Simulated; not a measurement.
Runs of the program on LaSb. It takes space group Fm-3m (No. 225, cubic). Conventional cell: a = 6.490 Å, b = 6.490 Å, c = 6.490 Å, α = 90.00°, β = 90.00°, γ = 90.00°. Around La (site symmetry m-3m) lie 6 Sb at 3.25 Å. Sb (site symmetry m-3m) is surrounded by 6 La at 3.25 Å.

```tsv
task	level	spin	U	hubbard projectors	double counting	points for each segment of the path	gap on the mesh (eV)	pressure (GPa)
projected density of states	PBEsol+U	off	La f U = 1 eV	ortho-atomic (the default)	fll (the default)	-	none	-0.9
projected density of states	PBEsol+U	off	La f U = 8 eV	ortho-atomic (the default)	fll (the default)	-	none	-0.3
band structure	PBEsol	SOC, no magnetisation	-	-	-	14	none	-1.0
projected density of states	PBEsol+U	off	La f U = 5 eV	ortho-atomic (the default)	fll (the default)	-	none	(a)
projected density of states	PBEsol	off	-	-	-	-	none	-0.9
```

Alike in all rows: potentials or basis built-in PAW; cell as given; k mesh 7 × 7 × 7; cutoff (eV) 420; smearing fermi-dirac 0.05 eV.

Task: Fill in the values left out.

Result: (a) -0.6.

Caveats: the PAW data sets come from PBE, with cores solved anew for the run's functional, which leaves a small shift of forces and pressure; the magnetic or orbital state may not be the lowest (some runs); U without spin polarisation on a metal has little footing (some runs); the U is typed as a test and isn't derived for this compound (some runs).

A k mesh can miss the band edges, and rows without SOC leave out spin-orbit coupling on La, Sb.

A gap of «none» marks a metal or a gap under the smearing width.

Cost: 5 timed runs behind this (inputs of 2 atoms) needed 2.2 to 24 s of wall time each (median 4.1 s), on 2 threads of AMD EPYC 7R13 (Zen 3). Among them: PBEsol band structure with spin-orbit coupling, 24 s. Launch command: `dft run input.yaml --threads 2 --pin off --max-ram 5632MiB --backend cpu --events-out ev --progress --plain --runs-dir out`. The hosts were shared with other jobs. The program was a development build.
